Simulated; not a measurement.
A run on BP (P6_3mc) from a database structure left the output below. The cell was relaxed with r2SCAN and then strained (epitaxial +4.41 % in the xy plane, free normal strain -0.28 %), with the atoms relaxed again with r2SCAN; k points keep the names of the unstrained zone.

Structure:
```cif
data_structure
_symmetry_space_group_name_H-M 'P 1'
_symmetry_Int_Tables_number 1
_cell_length_a 3.3315
_cell_length_b 3.3315
_cell_length_c 5.2807
_cell_angle_alpha 90.000
_cell_angle_beta 90.000
_cell_angle_gamma 120.000
_cell_volume 50.76
loop_
_atom_site_label
_atom_site_type_symbol
_atom_site_fract_x
_atom_site_fract_y
_atom_site_fract_z
_atom_site_occupancy
B1 B 0.66667 0.33333 0.49905 1
B2 B 0.33333 0.66667 0.99905 1
P1 P 0.66667 0.33333 0.87595 1
P2 P 0.33333 0.66667 0.37595 1
```

The log, with set-up remarks and timings taken out:
```
scf.n_extra_bands = 5 over 8 filled bands (N_el = 16.0): the run solves 13 bands
Pseudopotential: B, paw, valence charge 3, recommended cutoff 420 eV (normal)
Pseudopotential: P, paw, valence charge 5, recommended cutoff 420 eV (normal)
Functional definition: PBE
Crystal: 4 atoms, lattice volume = 50.758 Å³
Basis set: ecut = 420 eV, 989 PW (Γ)
Bands: 13, of which v1, the nominal top of the filled ones, is band 8 counted from 1 (7 counted from 0)
Symmetry: 12 space group operations
Space group: P63mc (ITA 186)
k-points: 76 of 864 (time reversal used)
preconditioner: auto → none  [insulator: Δε(μ)=1.029 eV  σ=0.020 eV  ℏωp=20.8 eV]
NSCF: frozen V_eff on 7 k-points
SCF converged after 6 iterations
Free energy (F): -1824.643563 eV
Fermi energy:    8.917915 eV
--- Forces (eV/Å), atoms counted from 1 ---
  atom   1  B       0.00000      0.00000    -0.03411
  atom   2  B       0.00000      0.00000    -0.03411
  atom   3  P       0.00000      0.00000      0.03411
  atom   4  P       0.00000      0.00000      0.03411
--- Stress (GPa, compression-positive) ---
      -15.711055       0.000000       0.000000
        0.000000     -15.711055       0.000000
        0.000000       0.000000       0.621710
  P = ⅓ Tr σ = -10.2668 GPa (-102.668 kbar)
--- Band table (eV; the first three rows and the last of 76) ---
  k-point 0: bands = […, -0.2843, 6.1620, 6.1620, 8.1829, 8.4082, 8.4082, 10.5473, 10.8589, 10.8589, 12.2553, …]
  k-point 1: bands = […, 0.4461, 6.2632, 6.2632, 7.4060, 8.1494, 8.1494, 10.6366, 11.0982, 11.0982, 12.1746, …]
  k-point 2: bands = […, 1.9816, 5.7196, 6.5590, 6.5590, 7.5970, 7.5970, 10.8985, 11.6453, 11.6453, 11.7958, …]
  k-point 75: bands = […, 0.1343, 0.1343, 2.5741, 2.5741, 6.0034, 6.0034, 11.7796, 11.7796, 13.7632, 13.7632, …]
```

Levels at the listed points, from bands.tsv (eV from the Fermi energy, bands near the gap, counted from 0):
```tsv
# k_distance	band_3	band_4	band_5	band_6	band_7	band_8	band_9	band_10	band_11
# fermi_ev = 8.917915
# [0, 0, 0] at k_distance = 0.000000
# [0.5, 0, 0] at k_distance = 1.088868
# [0.3333333333, 0.3333333333, 0] at k_distance = 1.717527
# [0, 0, 0.5] at k_distance = 3.108490
# [0.5, 0, 0.5] at k_distance = 4.197359
# [0.3333333333, 0.3333333333, 0.5] at k_distance = 4.826017
# [0, 0.5, 0] at k_distance = 5.691549
# levels_relative_to = fermi_ev
0.000	-2.756	-2.756	-0.735	-0.510	-0.510	1.629	1.941	1.941	3.337
1.089	-7.132	-6.497	-4.720	-4.360	-2.335	0.518	3.382	3.814	4.188
1.718	-7.422	-7.377	-5.182	-5.182	-4.622	1.006	6.419	6.419	6.904
3.108	-5.106	-1.895	-1.895	-1.895	-1.895	2.391	2.391	3.412	3.412
4.197	-8.966	-3.788	-3.788	-3.384	-3.384	1.537	1.537	2.609	2.609
4.826	-8.784	-6.344	-6.344	-2.915	-2.915	2.862	2.862	4.845	4.845
5.692	-7.132	-6.497	-4.720	-4.360	-2.335	0.518	3.382	3.814	4.188
```
In order the rows are Γ, M, K, A, L, H, M.

Q: Write the input file that gave this output.

A:
```yaml
crystal:
  # lattice and atoms as above
kpoints:
  mp_grid: { grid: [12, 12, 6] }
  band_path:
    path:
      - [0.0, 0.0, 0.0]
      - [0.5, 0.0, 0.0]
      - [0.3333333333, 0.3333333333, 0.0]
      - [0.0, 0.0, 0.5]
      - [0.5, 0.0, 0.5]
      - [0.3333333333, 0.3333333333, 0.5]
      - [0.0, 0.5, 0.0]
    npoints: 1
hamiltonian:
  xc: pbe
scf:
  occupations: { method: fermi_dirac, width: 0.02 }
  n_extra_bands: 5
output:
  forces: true
  stress: true
  eigenvalues: true
```
A single point prints forces and stress when the output block asks for them. This is the file that was run; thresholds and some counts can't be read off the log exactly.

Command: `dft run input.yaml --threads 4 --pin off --max-ram 3686MiB --backend cpu --events-out ev --progress --plain --runs-dir out`. It took 2.9 s on 4 threads of Arm Neoverse N1, on a shared host, load about 0.7 per core; peak host memory 0.37 GiB.

No spin polarisation and no zero-point or thermal motion.
